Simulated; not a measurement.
## Be$_{2}$Ag, one cell by several methods

```
CELL_PARAMETERS angstrom
0.00000 3.14350 3.14350
3.14350 0.00000 3.14350
3.14350 3.14350 0.00000
ATOMIC_POSITIONS crystal
Be 0.12500 0.12500 0.12500
Be 0.62500 0.12500 0.12500
Be 0.12500 0.12500 0.62500
Be 0.12500 0.62500 0.12500
Ag 0.50000 0.50000 0.50000
Ag 0.75000 0.75000 0.75000
```

Atom numbers follow the list: Be1, Be2, Be3, Be4, Ag5, Ag6.

Conventional cell: a = 6.287 Å, b = 6.287 Å, c = 6.287 Å, α = 90.00°, β = 90.00°, γ = 90.00°. Be (atom 1) is surrounded by 6 Be at 2.22 Å. Ag (atom 5) is surrounded by 12 Be at 2.61 Å and 4 Ag at 2.72 Å.

The cell comes from COD entry 1509228, which wasn't checked; take it as a given geometry. It is an old determination, and later ones may differ.

Methods: DFT, PBE, PAW with the program's default frozen-core files, scalar-relativistic; DFT, PBE, all-electron LAPW, scalar-relativistic.

For PAW: a Γ-centred 8×8×8 k mesh, Fermi–Dirac smearing of 0.05 eV, cutoff 420 eV, no spin polarisation. LAPW targets a basis error of 0.5 meV/atom. The runs share mesh, smearing and spin set-up. Plane-wave (PAW) pressures include the program's estimate of the Pulay term.

Stress and pressure are positive in compression.

Levels count from the Fermi level.

PAW results:

| quantity | PAW |
| --- | --- |
| pressure (GPa) | 8.37 |
| highest filled level at Γ (eV) | -3.543 |
| lowest empty level at Γ (eV) | 0.444 |
| highest filled level at X (eV) | -1.606 |
| lowest empty level at X (eV) | 5.655 |
| highest filled level at K (eV) | -1.748 |
| lowest empty level at K (eV) | 0.696 |

Q: What does full-potential LAPW give for the same quantities?

A: 
```
                      quantity    LAPW
                pressure (GPa)    8.32
highest filled level at Γ (eV)  -3.544
  lowest empty level at Γ (eV)   0.444
highest filled level at X (eV)  -1.606
  lowest empty level at X (eV)   5.656
highest filled level at K (eV)  -1.748
  lowest empty level at K (eV)   0.695
```

Time and hardware: of two timed runs behind this (inputs of 6 atoms), the shorter needed 16 s of wall time and the longer 42 s, on 2 threads (processor not recorded). The program was a development build.
